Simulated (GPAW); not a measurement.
Crystal: Zn.

```
Zn
1.0
     0.00000    1.96478    1.96478
     1.96478    0.00000    1.96478
     1.96478    1.96478    0.00000
Zn
1
Cartesian
  0.0000 0.0000 0.0000
```

This isn't the form of Zn at room conditions, which is hcp.

```yaml
Program: GPAW 26.7.0
Task: relaxation of cell and atoms
Functional: PBEsol
Dispersion: D3
Potentials_or_basis: PAW data sets generated in the run's folder for this functional
Cutoff: 600 eV
Basis: pw
k_mesh: 12 × 12 × 12
Occupations: fermi-dirac, width 0.05 eV
Spin: no spin polarisation
```

At the start: pressure -8.5 GPa; volume 15.17 Å³/atom.

Problem. Where does the relaxation end?

Solution. Over 5 steps the energy falls by 52.1 meV/atom and the volume is 13.46 Å³/atom (-11.3 %); space group Fm-3m (No. 225, to 0.05 Å).

The path:
```
step  energy change (eV)  largest force (eV/Å)  pressure (GPa)  volume (Å³)
   1              0.0000                0.0000           -8.52        15.17
   2             -0.0246                0.0000           -6.66        14.65
   3             -0.0502                0.0000            2.30        13.17
   4             -0.0521                0.0000           -0.37        13.51
   5             -0.0521                0.0000           -0.02        13.46
```

Final structure:
```
Zn
1.0
     0.00000    1.88813    1.88813
     1.88813    0.00000    1.88813
     1.88813    1.88813    0.00000
Zn
1
Direct
  0.00000 0.00000 0.00000
```

Caveat: the real-space grid changes only in steps as the cell moves; pairwise dispersion overbinds metals, which lowers pressure and volume.

Cost: the PBEsol+D3 cell relaxation behind this took 43 s of wall time on one thread of Arm Neoverse V1. The host was shared, so the time is rough.
